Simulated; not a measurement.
Runs of the program on ZrO2. The typed cell holds 9 atoms: a = 5.421 Å, b = 5.426 Å, c = 5.743 Å, α = 107.33°, β = 107.32°, γ = 110.93°. The cell comes from a database or a generator and needn't be the stable form of this composition.

| task | level | U | cell | k mesh | cutoff (eV) | hubbard projectors | double counting | points for each segment of the path | gap on the mesh (eV) | pressure (GPa) | largest force (eV/Å) |
| --- | --- | --- | --- | --- | --- | --- | --- | --- | --- | --- | --- |
| density of states | r2SCAN+U | Zr d U = 6 eV | as given | 5 × 5 × 5 | 500 | ortho-atomic (the default) | fll (the default) | - | (a) | 5.7 | 0.20 |
| band structure | r2SCAN | - | as given | 5 × 5 × 5 | 500 | - | - | 10 | 4.62 | (d) | 0.02 |
| density of states | r2SCAN+U | Zr d U = 8 eV | as given | 5 × 5 × 5 | 500 | ortho-atomic (the default) | fll (the default) | - | 5.67 | 8.0 | 0.29 |
| density of states | r2SCAN+U | Zr d U = 5 eV | as given | 5 × 5 × 5 | 500 | ortho-atomic (the default) | fll (the default) | - | 5.64 | 4.6 | (c) |
| relaxation of cell and atoms | RPBE+D4 | - | relaxed | 6 × 6 × 6 | 420 | - | - | - | (b) | 0.0 | - |

Alike in all rows: potentials or basis built-in PAW; no spin polarisation; smearing fermi-dirac 0.05 eV.

**Question.** Fill in the values left out.

**Answer.** (a) 5.68; (b) 4.07; (c) 0.15; (d) -0.2.

Caveats: the PAW data sets come from PBE, with cores solved anew for the run's functional, which leaves a small shift of forces and pressure; odd divisions of the mesh miss points on the zone boundary, where band edges often lie, so the gap on the mesh can be too wide (some runs); the density of states is complete only up to the lowest level of the last band computed (some runs); the plane-wave basis is chosen anew once the cell has moved, so the energies of steps on either side of that aren't comparable (some runs).

A k mesh can miss the band edges, and the runs leave out spin-orbit coupling on Zr.

Runs at the PBE level aren't shown here.

Time and hardware: 5 timed runs behind this (inputs of 9 atoms) took 26 to 65 s of wall time each (median 64 s), on 4 threads of various Arm Neoverse processors. Among them: r2SCAN band structure, 26 s; RPBE+D4 cell relaxation, 47 s. Launch command: `dft run input.yaml --threads 4 --pin off --max-ram 11264MiB --backend cpu --events-out ev --progress --plain --runs-dir out`. The times give a sense of scale, and aren't a controlled comparison. The hosts were shared, so the times are rough. The program was a development build.
